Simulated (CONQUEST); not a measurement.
# BAs under changes of volume

One of the cells (13.626 Å³/atom); the others are scaled copies at fixed shape and fractional positions:

```
As B
1.0
     3.37785    0.00000    0.00000
     0.00000    3.37785    0.00000
     0.00000    0.00000    4.77700
As B
2 2
Direct
  0.00000 0.50000 0.25000
  0.50000 0.00000 0.75000
  0.00000 0.00000 0.00000
  0.50000 0.50000 0.50000
```

| Quantity | Value |
| --- | --- |
| Program | CONQUEST 1.3 |
| Functional | PBEsol |
| Potentials or basis | PseudoDojo NC PBEsol, DZP, grid of 32 × 32 × 48 points |
| k mesh | 8 × 8 × 6 |
| Occupations | fermi-dirac, width 0.05 eV |
| Spin | no spin polarisation |

```csv
volume (Å³/atom),energy over the lowest point (meV/atom),pressure (GPa),gap on the mesh (eV)
12.809,36.60,12.4,1.06
13.081,18.85,8.3,1.08
13.354,?,?,?
13.626,1.32,2.0,1.12
13.899,0.00,-0.4,1.14
14.171,2.84,-3.1,1.16
14.444,10.17,-5.5,1.18
```

Problem. What does the run at 13.354 Å³/atom give?

Solution. Energy over the lowest point 7.42 meV/atom; pressure 5.1 GPa; gap on the mesh 1.10 eV.

Worked out: A Birch-Murnaghan fit of order 3 (a polynomial in V^(-2/3)) to the other rows has its minimum at 13.84 Å³/atom with B0 = V·E''(V) = 134 GPa and B' = 4.4. It gives 7.36 meV/atom at 13.354 Å³/atom, against the run's 7.42, and -dE/dV = 5.2 GPa, against 5.1. A straight line through the other rows of the gap, of slope 0.998 eV per unit of ln V, gives 1.10 eV, against the run's 1.10.

Energies are extrapolated to zero smearing.

Caveats: the basis of atomic orbitals isn't converged, which shifts pressures, moduli and gaps; the run breaks the cell's symmetry a little (some runs).

A mesh can miss the band edges. Spin-orbit coupling on As is left out.

Timing: 7 timed runs behind this (PBEsol equation of state) took 1.9 to 2.3 min of wall time each (median 2.3 min), on one thread of Intel Xeon Platinum 8259CL (Skylake/Cascade Lake). Launch command: `OMP_NUM_THREADS=1 Conquest`. The hosts were shared with other jobs.
